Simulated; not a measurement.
# CdBr2: convergence with smearing width

Input of the first run (smearing width 0.3 eV); the others differ in this setting and in those tied to it:

input.yaml

```yaml
crystal:
  lattice:
    - [1.975, 1.1402667816, 6.2233333333]
    - [-1.975, 1.1402667816, 6.2233333333]
    - [0.0, -2.2805335633, 6.2233333333]
  atoms:
    - { symbol: Cd, position: [0.0, 0.0, 0.0] }
    - { symbol: Br, position: [0.75, 0.75, 0.75] }
    - { symbol: Br, position: [0.25, 0.25, 0.25] }
hamiltonian:
  xc: r2scan
  pseudopotentials: { kind: paw_fr }
magnetization:
  noncollinear: true
  spin_orbit: true
kpoints:
  mp_grid: { grid: [7, 7, 7] }
scf:
  occupations: { method: gaussian, width: 0.3 }
output:
  forces: true
  stress: true
  eigenvalues: true
```

Potentials or basis: built-in PAW.

Launch:

```bash
$ dft run input.yaml --threads 2 --pin off --max-ram 5632MiB --backend cpu --events-out ev --progress --plain --runs-dir out
```

Hardware: 2 threads of Intel(R) Xeon(R) Platinum 8259CL CPU @ 2.50GHz (Skylake/Cascade Lake), on a shared host.

| smearing width | energy less the tightest run, at zero smearing (meV/atom) | SCF cycles | CPU time (s) | peak memory (GiB) |
| --- | --- | --- | --- | --- |
| 0.3 eV | 0.00 | 8 | 63 | 0.86 |
| 0.2 eV | 0.00 | 8 | 62 | 0.88 |
| 0.15 eV | 0.00 | 8 | 66 | 0.88 |
| 0.1 eV | 0.00 | 7 | 66 | 0.87 |
| 0.05 eV | 0.00 | 8 | 67 | 0.88 |
| 0.025 eV | 0.00 | 8 | 56 | 0.87 |
| 0.01 eV | 0.00 | 8 | 61 | 0.88 |
| 0.005 eV | 0.00 | 8 | 63 | 0.88 |

Against the tightest run, the energy stays within 1 meV/atom from 0.3 eV on. The tightest run that finished is the yardstick and may itself not be fully converged.

Caveat, for the tightest run too: odd divisions of the mesh miss points on the zone boundary, where band edges often lie, so the gap on the mesh can be too wide.
